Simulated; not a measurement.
**KFeF3 (Pm-3m): one cell, several electronic states**

Computed with an electronic-structure code (plane waves, PAW): PBEsol+U, U = 5.0 eV, J = 0.5 eV (Liechtenstein form) on Fe d, fully localised double counting, scalar-relativistic datasets, 420 eV, PAW set soft_2 (made for PBE), 5×5×5 mesh, Gaussian smearing of 0.05 eV.

```yaml
crystal:
  lattice:
    - [4.11980, 0.00000, 0.00000]
    - [0.00000, 4.11980, 0.00000]
    - [0.00000, 0.00000, 4.11980]
  atoms:
    - { symbol: K, position: [0.50000, 0.50000, 0.50000] }
    - { symbol: Fe, position: [0.00000, 0.00000, 0.00000] }
    - { symbol: F, position: [0.50000, 0.00000, 0.00000] }
    - { symbol: F, position: [0.00000, 0.50000, 0.00000] }
    - { symbol: F, position: [0.00000, 0.00000, 0.50000] }
```

The structure is that of a cell as deposited in COD, unrelaxed.

Cell and atoms stay fixed, and the cell was started in 11 ways, without spin–orbit coupling. The starts were built for 6 d electrons on Fe, a formal count that the converged states needn't keep. Starting moments of the plain starts: Fe2 4.00 μB (atoms counted from 1).

Energies count from the lowest free state found; constrained states (a lock kept on the moments, or spin off) can lie above or below free ones. A natural orbital (eigenvector of a shell's occupation matrix) is counted as filled above 0.75 (0.9 in a metal) and as partly filled from 0.35 up to that; ↑ and ↓ are the spin channels.

| state | reached from | ΔE (meV/atom) | gap (eV) | P (GPa) | cell spin moment (μB) | site spin moments (μB) | shell filling | Hubbard energy (eV/cell) | flags |
| --- | --- | --- | --- | --- | --- | --- | --- | --- | --- |
| 1 | from atoms, default search; random orbitals: random mixtures, high spin (draw 5); random orbitals: random mixtures, high spin (draw 2) | 0.0 | 2.88 | 0.6 | 4.00 | Fe 3.46; F 0.06 | Fe 5↑ 1↓, 6.20 e | 0.50 | – |
| 2 | random orbitals: single harmonics, high spin (draw 6); natural orbitals of the symmetric run, filled by rank; random orbitals: pairs of harmonics, high spin (draw 3); 3 more | 2.2 | 2.86 | 0.7 | 4.00 | Fe 3.46; F 0.07 | Fe 5↑ 1↓, 6.20 e | 0.49 | – |
| 3 | from atoms, symmetry kept, no search; typed shells with each spin channel wholly full or empty (5+0 electrons), held for 5 iterations | 240.1 | metal | -1.0 | 4.00 | Fe 3.46; F 0.07 | Fe 5↑ 0↓(+3 partly), 6.24 e | 1.89 | – |

The lowest free state (state 1) has 6 d electrons in filled orbitals, 4 of them unpaired, the high-spin filling, a gap of 2.88 eV and a whole-number cell moment of 4 μB, as a collinear insulator must have. Its natural occupations are Fe2 spin up: 1.00 1.00 1.00 1.00 1.00; Fe2 spin down: 0.03 0.03 0.07 0.08 0.99. Since all bands are wholly filled or empty, the fractional occupations (0.08) come from mixing of the shell with the neighbours' orbitals (covalency), not from partly filled bands.

State 2 lies 2.2 meV/atom higher, or 0.011 eV per cell. It has 6 d electrons in filled orbitals, 4 of them unpaired, the high-spin filling, a gap of 2.86 eV and a whole-number cell moment of 4 μB, as a collinear insulator must have; natural occupations Fe2 spin up: 1.00 1.00 1.00 1.00 1.00; Fe2 spin down: 0.03 0.03 0.07 0.09 1.00. Both fill the same number of orbitals in each spin, so they differ in which orbitals are filled. The Hubbard term of the energy is 0.50 eV per cell in state 1 and 0.49 eV in state 2. Of the difference of 0.011 eV per cell, the Hubbard term gives -0.005 eV and all other terms 0.016 eV, so the Hubbard term itself makes little of it, though U shapes both states. The other terms are taken on each state's own density, so they aren't the result of a run without U.

State 3 lies 240.1 meV/atom higher, or 1.20 eV per cell. It has no gap on the mesh (a metal), yet a whole-number cell moment of 4 μB, as a half-metal would have; natural occupations Fe2 spin up: 1.00 1.00 1.00 1.00 1.00; Fe2 spin down: 0.08 0.08 0.37 0.37 0.37. State 3 spreads its shell electrons over partly filled bands where state 1 fills whole orbitals. Its Hubbard energy is 1.89 eV per cell, against 0.50 eV in state 1. Of the difference of 1.20 eV per cell, the Hubbard term gives 1.39 eV and all other terms -0.19 eV, so the Hubbard term alone decides the order: the other terms favour state 3.

The run from atoms that was held to its symmetry (48 operations, no search for lower states) ended 240.1 meV/atom above the lowest state, which was reached only by runs with 8 or fewer. The lowest state breaks the full symmetry: on Fe2, 3 orbitals that the symmetry makes equivalent hold 0.37 electrons each in one spin of the symmetric run, while the lowest state puts 0.99, 0.03, 0.03 there.

With one Fe ion in the cell, Fe moments can't oppose each other.

A still lower state can't be excluded. For metallic states the mesh is coarse, so energy differences carry some meV/atom. The value of U was drawn from a range and not derived for this compound; another value can change gaps, moments and the order of states. Gaps are Kohn–Sham gaps over the k-mesh alone and may be smaller between its points. Site moments are integrated in small spheres and here fall short of the shell's N↑ − N↓.

Timing: 11 timed runs behind this (inputs of 5 atoms) took 2.1 to 85 s of wall time each (median 4.3 s), on 4 threads of Arm Neoverse V1. Launch command: `dft run input.yaml --threads 4 --pin off --max-ram 6144MiB --backend cpu --events-out ev --progress --plain --runs-dir out`. The hosts were shared, and the program was a development build.
